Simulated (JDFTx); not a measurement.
Crystal: InTe.

```xyz
2
Lattice="0.0000 3.0800 3.0800 3.0800 0.0000 3.0800 3.0800 3.0800 0.0000" Properties=species:S:1:pos:R:3 pbc="T T T"
Te    3.0800    3.0800    3.0800
In    0.0000    0.0000    0.0000
```

| Item | Value |
| --- | --- |
| Program | JDFTx 1.7.0 (patched build) |
| Task | single point |
| Functional | PBE |
| Potentials or basis | PseudoDojo-SR-PBE-0.4.1-standard (Te) + PseudoDojo-SR-PBE-0.5-standard (In) with smoothed tails |
| Cutoff | 1088 eV |
| Density cutoff | 8708 eV |
| k mesh | 8 × 8 × 8 |
| Occupations | fermi-dirac, width 0.05 eV |
| Spin | no spin polarisation |

On this cell: pressure 3.0 GPa; largest force zero by symmetry; band gap on the k mesh none (metal or under the smearing width).

The same run follows on a disturbed copy (atoms moved at random, drawn with an rms of 0.05 Å):

```
CELL_PARAMETERS angstrom
0.00000 3.08000 3.08000
3.08000 0.00000 3.08000
3.08000 3.08000 0.00000
ATOMIC_POSITIONS crystal
Te 0.50239 0.50564 0.49263
In 0.00029 0.98794 0.00505
```

What changes?

The energy (extrapolated to zero smearing) moves by +2.5 meV/atom; pressure 3.1 GPa; largest force 0.142 eV/Å; band gap on the k mesh none (metal or under the smearing width).

Forces on the atoms (eV/Å):
```
Te  -0.032  0.063 -0.123
In   0.032 -0.063  0.123
```

Stress tensor (GPa, compression positive):
```
 3.01  0.00  0.00
 0.00  3.07 -0.01
 0.00 -0.01  3.26
```

Caveats: the empty levels aren't tightly converged.

Timing: of two timed runs behind this (PBE single point; inputs of 2 atoms), the shorter took 4 min of wall time and the longer 27 min, on one thread of AMD EPYC 7R43 (Zen 3). Launch command: `jdftx -c 1 -i InTe.in -o InTe.out`. The hosts were shared, so the times are rough.
